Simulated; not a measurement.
# EuCd2P2: the effect of target pressure

Crystal: EuCd2P2.

```
Eu Cd P
1.0
     4.33973    0.00000    0.00000
    -2.16986    3.75832    0.00000
     0.00000    0.00000    7.13262
Eu Cd P
1 2 2
Direct
  0.00000 0.00000 0.00000
  0.33333 0.66667 0.63841
  0.66667 0.33333 0.36159
  0.33333 0.66667 0.24703
  0.66667 0.33333 0.75297
```

The cell is a database's computed one.

Alike in all runs:

* Program: an electronic-structure code
* Task: relaxation of cell and atoms
* Functional: r2SCAN
* Potentials or basis: built-in PAW
* Cutoff: 500 eV (not typed: the program's choice for these potentials)
* k mesh: 7 × 7 × 4
* Occupations: fermi-dirac, width 0.05 eV
* Spin: collinear spin, ferromagnetic start
* Starting moments: [7.0, 0.0, 0.0, 0.0, 0.0] μB

Each run relaxes the cell or the atoms first.

Problem. One run gave: relaxed volume 20.40 Å³/atom. Which target pressure did it use?
A. 5 GPa
B. 30 GPa
C. 2 GPa
D. 10 GPa
E. 20 GPa

Solution. D.

```tsv
target pressure	relaxed volume (Å³/atom)
0 GPa	23.16
2 GPa	22.46
5 GPa	21.57
10 GPa	20.40
20 GPa	18.74
30 GPa	17.57
```

Caveats: the magnetic or orbital state may not be the lowest; the plane-wave basis is chosen anew once the cell has moved, so the energies of steps on either side of that aren't comparable; a cell with one magnetic atom can't hold antiferromagnetic order, which such compounds often take; without U or exact exchange the f levels are misplaced, which can shift volumes; the PAW data sets come from PBE, with cores solved anew for the run's functional, which leaves a small shift of forces and pressure.

Time and hardware: 6 timed runs behind this (r2SCAN cell relaxation; inputs of 5 atoms) took 2.1 to 4 min of wall time each (median 3.5 min), on 2 threads of Arm Neoverse V1. Launch command: `dft run input.yaml --threads 2 --pin off --max-ram 5632MiB --backend cpu --events-out ev --progress --plain --runs-dir out`. The hosts were shared, so the times are rough. The program was a development build.
